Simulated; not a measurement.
# BeSe (F-43m): a series of runs

One crystal, BeSe, is run at these levels: LDA; tasks: single point, equation of state.

Program: an electronic-structure code. These are calculated values, not measurements. Logs are shortened: lines on timing, memory, paths and dates and some standing lists are left out, and cuts for length are marked.

## (1) The crystal as given

Symmetry: F-43m, No. 216, cubic system. Conventional cell: a = 5.070 Å, b = 5.070 Å, c = 5.070 Å, α = 90.00°, β = 90.00°, γ = 90.00°. Around Se (site symmetry -43m) lie 4 Be at 2.20 Å. Be (site symmetry -43m) is surrounded by 4 Se at 2.20 Å.

## (2) Single point, LDA, 15.31 Å³/atom (volume scaled by 0.94)

Contents of input.yaml:

```yaml
crystal:
  lattice:
    - [0.0, 2.4832507856, 2.4832507856]
    - [2.4832507856, 0.0, 2.4832507856]
    - [2.4832507856, 2.4832507856, 0.0]
  atoms:
    - { symbol: Se, position: [0.75, 0.75, 0.75] }
    - { symbol: Be, position: [0.0, 0.0, 0.0] }
kpoints:
  mp_grid: { grid: [9, 9, 9] }
scf:
  occupations: { method: fermi_dirac, width: 0.05 }
hamiltonian:
  xc: lda
  pseudopotentials: { kind: all_electron, lapw: { basis_error: 0.001 } }
output:
  forces: true
  stress: true
  eigenvalues: true
```

Potentials or basis: all-electron LAPW, scalar-relativistic.

On the command line:

```console
dft run input.yaml --threads 1 --pin off --max-ram 3072MiB --backend cpu --events-out ev --progress --plain --runs-dir out
```

Standard output:

```text
Warning: RAYON_NUM_THREADS=1 ignored (pool sized by the plan → 1); use --threads N
LAPW: plane waves up to 8.484 Å⁻¹, error target 1.0e-3 eV per atom; small_component_spin mean_spin; Be in spheres of 0.887 Å, 4 of its electrons in bands, Dirac shells []; Se in spheres of 1.263 Å, 24 of its electrons in bands, Dirac shells [] (how accurate: hamiltonian.pseudopotentials.lapw.basis_error, Limitations)
Engine: dft, aarch64-unknown-linux-gnu
Pseudopotentials: kind: all_electron
Pseudopotential: Se, LAPW, valence charge 24, lapw/all_electron/scalar/gaussian/Se, Koelling and Harmon's equation, gaussian nucleus
Pseudopotential: Be, LAPW, valence charge 4, lapw/all_electron/scalar/gaussian/Be, Koelling and Harmon's equation, gaussian nucleus
Functional definition: SPW92
  exchange = slater_x
  correlation = pw_c
Crystal: 2 atoms, lattice volume = 30.626 Å³
Basis set: ecut = 274.26584391980515 eV, 331 PW (Γ), exchange–correlation at level 2
Bands: 18, of which v1, the nominal top of the filled ones, is band 14 counted from 1 (13 counted from 0)
Symmetry: 24 space group operations
Space group: F-43m (ITA 216), of the structure as read, at distance tolerance 3.1e-5 Å
k-points: 35 of 729 (time reversal used)
Non-local potential: Se, projectors of the file, none
Non-local potential: Be, projectors of the file, none
Initial density: superposition of atomic densities (chi_scale 0.1, normalization cell, long waves kept (reshape's long-wave potential 0.00 eV rms))
Initial wavefunctions: plane waves of lowest kinetic energy (no species holds an atomic orbital)
Functional: x = slater, c = lda
iter 1 solved again at ethr=2.05e-3 eV; its pass at ethr=1.00e-1 eV (dr2=5.73e-1 eV) is discarded
SCF iter   1: F=—  HF=-66439.201228 eV  |F-HF|=—  |Δ(HF+E_count)|=         —  Δρ=3.92e-2  dr2=5.75e-1  ethr=2.05e-3  ⟨swp⟩=2.0  Hψ=4235  notcnv=0
preconditioner: auto → none  [insulator: Δε(μ)=2.649 eV  Ē_g=12.814 eV  σ=0.050 eV  W_gap=1.00  n_scr=14 (ndim 8)  ℏωp=19.0 eV  f_vac=0.000  D(μ)=0.00/eV (n_scr^D=0)  ε∞_Penn≈3.2]
SCF iter   2: F=—  HF=-66439.003225 eV  |F-HF|=—  |Δ(HF+E_count)|=   1.98e-1  Δρ=1.49e-2  dr2=7.85e-2  ethr=2.05e-3  ⟨swp⟩=2.8  Hψ=1930  notcnv=0
iter 3 solved again at ethr=5.77e-7 eV; its pass at ethr=2.80e-4 eV (dr2=1.62e-4 eV) is discarded
SCF iter   3: F=—  HF=-66438.977336 eV  |F-HF|=—  |Δ(HF+E_count)|=   2.59e-2  Δρ=9.90e-4  dr2=1.62e-4  ethr=5.77e-7  ⟨swp⟩=3.0  Hψ=3275  notcnv=0
SCF iter   4: F=—  HF=-66438.977294 eV  |F-HF|=—  |Δ(HF+E_count)|=         —  Δρ=4.38e-4  dr2=8.06e-5  ethr=5.77e-7  ⟨swp⟩=2.8  Hψ=1788  notcnv=0
the basis was enlarged: its passes take 38.8 KiB over the memory plan, 1 of 1 planned eigensolver slots
SCF iter   5: F=—  HF=-66438.977249 eV  |F-HF|=—  |Δ(HF+E_count)|=   4.46e-5  Δρ=4.92e-5  dr2=3.55e-7  ethr=2.88e-7  ⟨swp⟩=2.0  Hψ=1750  notcnv=0
SCF iter   6: F=-66438.977249 eV  HF=-66438.977249 eV  |F-HF|=6.50e-9  |Δ(HF+E_count)|=   1.54e-7  Δρ=1.15e-5  dr2=1.73e-8  ethr=1.27e-9  ⟨swp⟩=2.7  Hψ=1800  notcnv=0
SCF 1 converged in 6 iterations: F = -66438.977249 eV  dr2 = 1.73e-8
SCF converged after 6 iterations
Free energy (F): -66438.977249 eV
Harris-Foulkes:  -66438.977249 eV  (|F-HF|=6.50e-9)
Internal energy: -66438.977249 eV  (E = F + TS)
E sigma→0 (E₀):  -66438.977249 eV
Fermi energy:    9.934491 eV
--- Per-component energies (eV) ---
  E_band       = -1755.205853
  E_kinetic    = 67979.753519
  E_xc         = -2384.488279
  E_electrostatic = -132034.242490  (all electrons and nuclei)
  E_smearing   = -0.000000  (= −TS)
  E_closure    = 0.000000  (closes the sum)
  E_atoms      = -66428.987103  (free atoms, spherical and without spin; not in F)
  Σ components = -66438.977249   (vs F -66438.977249, Δ=0.00e0)
  Basis errors (estimates in eV, not in F): energy 4.9e-4 per atom: plane waves 4.5e-4 (2.7e-4 summed), levels above the bands 5.8e-80, relativity 2.9e-9, radial functions 3.6e-5, core shells 7.5e-11; eigenvalues (radial functions only) 2.0e-6; not estimated: angular momenta, meshes, grids; target (lapw.basis_error) 1.0e-3; muffin-tin radii Be 0.887 Å, Se 1.263 Å
--- Forces (eV/Å), atoms counted from 1 ---
  atom   1  Se     0.00000000    -0.00000000     0.00000000
  atom   2  Be    -0.00000000     0.00000000    -0.00000000
  max |Σ_I F_I| component: 2.78e-17 eV/Å
--- Stress (GPa, compression-positive) ---
        6.581817       0.000000      -0.000000
        0.000000       6.581817       0.000000
       -0.000000       0.000000       6.581817
  P = ⅓ Tr σ = 6.5818 GPa (65.818 kbar)
--- Band table (eV; the first three rows and the last of 35) ---
  k-point 0: bands = ["-197.3996", "-137.4386", "-137.4386", "-137.4386", "-89.2051", "-38.2160", "-38.2160", "-38.2160", "-38.2066", "-38.2066", "-5.7814", "8.7818", "8.7818", "8.7818", "13.7108", "13.7108", "13.7108", "13.7506"]
  k-point 1: bands = ["-197.3996", "-137.4386", "-137.4386", "-137.4386", "-89.2051", "-38.2159", "-38.2159", "-38.2159", "-38.2066", "-38.2066", "-5.6408", "7.5679", "8.5766", "8.5766", "13.5573", "14.0390", "14.0390", "15.1583"]
  k-point 2: bands = ["-197.3996", "-137.4386", "-137.4386", "-137.4386", "-89.2050", "-38.2156", "-38.2155", "-38.2155", "-38.2065", "-38.2065", "-5.2451", "5.4859", "8.1528", "8.1528", "13.5096", "14.6134", "14.6134", "17.2575"]
  k-point 34: bands = ["-197.3996", "-137.4386", "-137.4386", "-137.4386", "-89.2050", "-38.2151", "-38.2146", "-38.2133", "-38.2069", "-38.2059", "-3.6230", "3.7741", "4.4659", "5.2755", "14.5991", "15.5141", "16.4604", "18.2593"]
```

Wall time 7.2 s (1 thread of Arm Neoverse V1, shared host); peak memory 0.24 GiB.

What came out:

```yaml
Free_energy: -66438.9772 eV
Pressure: 6.6 GPa
Band_gap_on_the_k_mesh: 2.33 eV, indirect (least direct gap 4.93 eV)
```

Caveat: an odd mesh through Γ misses points on the zone boundary, where band edges often lie.

## (3) Single point, LDA, 15.64 Å³/atom (volume scaled by 0.96)

input.yaml: that of step 2 with these lines changed.

```diff
@@ -2,5 +2,5 @@
   lattice:
-    - [0.0, 2.4832507856, 2.4832507856]
-    - [2.4832507856, 0.0, 2.4832507856]
-    - [2.4832507856, 2.4832507856, 0.0]
+    - [0.0, 2.5007390434, 2.5007390434]
+    - [2.5007390434, 0.0, 2.5007390434]
+    - [2.5007390434, 2.5007390434, 0.0]
   atoms:
```

Potentials or basis: all-electron LAPW, scalar-relativistic.

On the command line:

```console
dft run input.yaml --threads 1 --pin off --max-ram 3072MiB --backend cpu --events-out ev --progress --plain --runs-dir out
```

It took 7 s on 1 thread of Arm Neoverse V1, shared host; peak memory 0.24 GiB.

Results (log left out):

```
Free energy            : -66438.9994 eV
Pressure               : 4.4 GPa
Band gap on the k mesh : 2.38 eV, indirect (least direct gap 4.80 eV)
```

Caveat: an odd mesh through Γ misses points on the zone boundary, where band edges often lie.

## (4) Single point, LDA, 15.96 Å³/atom (volume scaled by 0.98)

input.yaml: that of step 3 with these lines changed.

```diff
@@ -2,5 +2,5 @@
   lattice:
-    - [0.0, 2.5007390434, 2.5007390434]
-    - [2.5007390434, 0.0, 2.5007390434]
-    - [2.5007390434, 2.5007390434, 0.0]
+    - [0.0, 2.5179860645, 2.5179860645]
+    - [2.5179860645, 0.0, 2.5179860645]
+    - [2.5179860645, 2.5179860645, 0.0]
   atoms:
```

On the command line:

```console
dft run input.yaml --threads 1 --pin off --max-ram 3072MiB --backend cpu --events-out ev --progress --plain --runs-dir out
```

It took 7.1 s on 1 thread of Arm Neoverse V1, shared host; peak memory 0.24 GiB.

It converged, with:

| Item | Value |
| --- | --- |
| Free energy | -66439.0131 eV |
| Pressure | 2.4 GPa |
| Band gap on the k mesh | 2.43 eV, indirect (least direct gap 4.64 eV) |

Caveat: an odd mesh through Γ misses points on the zone boundary, where band edges often lie.

## (5) Single point, LDA, 16.29 Å³/atom

input.yaml: that of step 4 with these lines changed.

```diff
@@ -2,5 +2,5 @@
   lattice:
-    - [0.0, 2.5179860645, 2.5179860645]
-    - [2.5179860645, 0.0, 2.5179860645]
-    - [2.5179860645, 2.5179860645, 0.0]
+    - [0.0, 2.535, 2.535]
+    - [2.535, 0.0, 2.535]
+    - [2.535, 2.535, 0.0]
   atoms:
```

On the command line:

```console
dft run input.yaml --threads 1 --pin off --max-ram 3072MiB --backend cpu --events-out ev --progress --plain --runs-dir out
```

Run time: 6.4 s. Hardware: 1 thread of Arm Neoverse V1, shared host; peak memory 0.24 GiB.

The run converged. Its results:

| Property | Result |
| --- | --- |
| Free energy | -66439.0190 eV |
| Pressure | 0.6 GPa |
| Band gap on the k mesh | 2.47 eV, indirect (least direct gap 4.49 eV) |

Caveat: an odd mesh through Γ misses points on the zone boundary, where band edges often lie.

## (6) Single point, LDA, 16.62 Å³/atom (volume scaled by 1.02)

input.yaml: that of step 5 with these lines changed.

```diff
@@ -2,5 +2,5 @@
   lattice:
-    - [0.0, 2.535, 2.535]
-    - [2.535, 0.0, 2.535]
-    - [2.535, 2.535, 0.0]
+    - [0.0, 2.5517885687, 2.5517885687]
+    - [2.5517885687, 0.0, 2.5517885687]
+    - [2.5517885687, 2.5517885687, 0.0]
   atoms:
```

Potentials or basis: all-electron LAPW, scalar-relativistic.

On the command line:

```console
dft run input.yaml --threads 1 --pin off --max-ram 3072MiB --backend cpu --events-out ev --progress --plain --runs-dir out
```

It took 6.9 s on 1 thread of Arm Neoverse V1, shared host; peak memory 0.24 GiB.

It converged, with:

- Free energy: -66439.0180 eV
- Pressure: -1.1 GPa
- Band gap on the k mesh: 2.51 eV, indirect (least direct gap 4.34 eV)

Caveat: an odd mesh through Γ misses points on the zone boundary, where band edges often lie.

## (7) Single point, LDA, 16.94 Å³/atom (volume scaled by 1.04)

input.yaml: that of step 6 with these lines changed.

```diff
@@ -2,5 +2,5 @@
   lattice:
-    - [0.0, 2.5517885687, 2.5517885687]
-    - [2.5517885687, 0.0, 2.5517885687]
-    - [2.5517885687, 2.5517885687, 0.0]
+    - [0.0, 2.5683590887, 2.5683590887]
+    - [2.5683590887, 0.0, 2.5683590887]
+    - [2.5683590887, 2.5683590887, 0.0]
   atoms:
```

On the command line:

```console
dft run input.yaml --threads 1 --pin off --max-ram 3072MiB --backend cpu --events-out ev --progress --plain --runs-dir out
```

Run time: 6.8 s. Hardware: 1 thread of Arm Neoverse V1, shared host; peak memory 0.24 GiB.

It converged, with:

| Property | Result |
| --- | --- |
| Free energy | -66439.0105 eV |
| Pressure | -2.6 GPa |
| Band gap on the k mesh | 2.55 eV, indirect (least direct gap 4.19 eV) |

Caveat: an odd mesh through Γ misses points on the zone boundary, where band edges often lie.

## (8) Single point, LDA, 17.27 Å³/atom (volume scaled by 1.06)

input.yaml: that of step 7 with these lines changed.

```diff
@@ -2,5 +2,5 @@
   lattice:
-    - [0.0, 2.5683590887, 2.5683590887]
-    - [2.5683590887, 0.0, 2.5683590887]
-    - [2.5683590887, 2.5683590887, 0.0]
+    - [0.0, 2.5847185048, 2.5847185048]
+    - [2.5847185048, 0.0, 2.5847185048]
+    - [2.5847185048, 2.5847185048, 0.0]
   atoms:
```

On the command line:

```console
dft run input.yaml --threads 1 --pin off --max-ram 3072MiB --backend cpu --events-out ev --progress --plain --runs-dir out
```

Wall time 6.8 s (1 thread of Arm Neoverse V1, shared host); peak memory 0.24 GiB.

Results (log left out):

```
Free energy            : -66438.9973 eV
Pressure               : -3.9 GPa
Band gap on the k mesh : 2.59 eV, indirect (least direct gap 4.06 eV)
```

Caveat: an odd mesh through Γ misses points on the zone boundary, where band edges often lie.

## (9) Equation of state, LDA

Potentials or basis: all-electron LAPW, scalar-relativistic.

No new run: the results of the series are fitted here.

Results:

```
Equilibrium volume                      : 16.40 Å³/atom
Bulk modulus                            : 84 GPa
Pressure derivative of the bulk modulus : 3.9
```

Energy against volume, from the lowest point:
| volume (Å³/atom) | energy (meV/atom) |
| --- | --- |
| 15.313 | 20.89 |
| 15.639 | 9.79 |
| 15.965 | 2.96 |
| 16.290 | 0.00 |
| 16.616 | 0.54 |
| 16.942 | 4.26 |
| 17.268 | 10.87 |
